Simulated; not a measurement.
Theory: DFT PBE, scalar-relativistic, plane waves, PAW.

Settings: cutoff 420 eV, Γ-centred mesh 6×6×6 on the computed 6-atom cell, Gaussian smearing of 0.02 eV; no spin polarisation.

Structure with the computed forces (eV/Å) in the last three columns:

```xyz
6
Lattice="0.0000 3.6116 3.6116 3.6116 0.0000 3.6116 3.6116 3.6116 0.0000" Properties=species:S:1:pos:R:3:forces:R:3 pbc="T T T" pressure_GPa=0.83
Sr    3.6696    3.6803    3.6142    0.0150    0.0170    0.0050
S     0.0000    0.0000    0.0000    0.1210    0.1440   -0.0050
O     6.3640    6.3640    6.3640   -0.1500   -0.1570   -0.1160
O     6.3640    4.4707    4.4707   -0.1550    0.0780    0.1180
O     4.4707    6.3640    4.4707    0.0840   -0.1610    0.1180
O     4.4707    4.4707    6.3640    0.0850    0.0790   -0.1210
```

Stress tensor (GPa, compression positive):

```
 0.84  0.00 -0.25
 0.00  0.86 -0.21
-0.25 -0.21  0.80
```

Timing: the PBE single point behind this (6 atoms in its input) took 21 s of wall time on one thread (processor not recorded). The program was a development build.
